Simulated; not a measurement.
Runs of the program on TiAs. It takes space group P6_3/mmc (No. 194, hexagonal). Conventional cell: a = 3.680 Å, b = 3.680 Å, c = 6.024 Å, α = 90.00°, β = 90.00°, γ = 120.00°. Around As (site symmetry -6m2) lie 6 Ti at 2.60 Å. Ti (site symmetry -3m) is surrounded by 6 As at 2.60 Å. The cell is a database's computed one.

```tsv
task	level	spin	k mesh	cutoff (eV)	smearing	points for each segment of the path	gap on the mesh (eV)	pressure (GPa)
single point	PBE	off	8 × 8 × 5	420	gaussian 0.015 eV	-	none	1.1
single point	PBE	off	8 × 8 × 5	420	gaussian 0.014 eV	-	none	1.0
band structure	r2SCAN	SOC, no magnetisation	6 × 6 × 4	500	fermi-dirac 0.05 eV	14	none	(a)
single point	PBE	off	8 × 8 × 5	420	gaussian 0.013 eV	-	none	1.0
```

Alike in all rows: potentials or basis built-in PAW; cell as given.

Estimate the missing entries.

(a) -0.3.

Caveats: the PAW data sets come from PBE, with cores solved anew for the run's functional, which leaves a small shift of forces and pressure (some runs).

A k mesh can miss the band edges, and rows without SOC leave out spin-orbit coupling on As.

A gap of «none» marks a metal or a gap under the smearing width.

Wall time of the runs with 4 atoms in the input: PBE single point (3 runs), 2.3 to 2.9 s each; r2SCAN band structure with spin-orbit coupling, 2.4 min. They ran on one thread of Intel Xeon at 2.3 GHz. The times give a sense of scale, and aren't a controlled comparison. The hosts were shared, so the times are rough. The program was a development build.
